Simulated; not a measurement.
# AlGaN2 under changes of volume

One of the cells (10.917 Å³/atom); the others are scaled copies at fixed shape and fractional positions:

```
Ga Al N
1.0
     3.14528    0.00000    0.00000
    -1.57264    2.72389    0.00000
     0.00000    0.00000    5.09689
Ga Al N
1 1 2
Direct
  0.66667 0.33333 0.49717
  0.00000 0.00000 0.99926
  0.00000 0.00000 0.62816
  0.66667 0.33333 0.11180
```

The cell comes from a database or a generator and needn't be the stable form of this composition.

| Property | Result |
| --- | --- |
| Program | unnamed code |
| Functional | PBEsol |
| Potentials or basis | built-in PAW |
| Cutoff | 420 eV (not typed: the program's choice for these potentials) |
| k mesh | 10 × 10 × 5 |
| Occupations | fermi-dirac, width 0.05 eV |
| Spin | no spin polarisation |

```tsv
volume (Å³/atom)	energy over the lowest point (meV/atom)	pressure (GPa)	gap on the mesh (eV)	largest force (eV/Å)
10.262	27.36	13.9	3.27	0.125
10.480	11.90	8.9	3.11	0.130
10.698	3.01	4.3	2.96	0.134
10.917	0.00	0.2	2.82	0.136
11.135	2.40	-3.6	2.67	0.136
11.353	9.57	-6.9	2.53	0.135
11.572	?	?	?	?
```

**Question.** What does the run at 11.572 Å³/atom give?

**Answer.** Energy over the lowest point 21.14 meV/atom; pressure -10.0 GPa; gap on the mesh 2.40 eV; largest force 0.132 eV/Å.

Worked out: A Birch-Murnaghan fit of order 3 (a polynomial in V^(-2/3)) to the other rows has its minimum at 10.93 Å³/atom with B0 = V·E''(V) = 195 GPa and B' = 4.2 at fixed shape and positions, which overstates the stiffness. It gives 21.16 meV/atom at 11.572 Å³/atom, against the run's 21.14, and -dE/dV = -10.0 GPa, against -10.0. A straight line through the other rows of the gap, of slope -7.3 eV per unit of ln V (its deformation potential), extrapolates to 2.39 eV, against the run's 2.40.

Energies are extrapolated to zero smearing.

Caveats: odd divisions of the mesh miss points on the zone boundary, where band edges often lie, so the gap on the mesh can be too wide; the PAW data sets come from PBE, with cores solved anew for the run's functional, which leaves a small shift of forces and pressure.

Spin-orbit coupling on Ga is left out.

Run times: 7 timed runs behind this (PBEsol single point; inputs of 4 atoms) needed 2.4 to 3.5 s of wall time each (median 2.6 s), on one thread of Intel Xeon at 2.3 GHz. Launch command: `dft run input.yaml --threads 1 --pin off --max-ram 3584MiB --backend cpu --events-out ev --progress --plain --runs-dir out`. The hosts were shared, so the times are rough. The program was a development build.
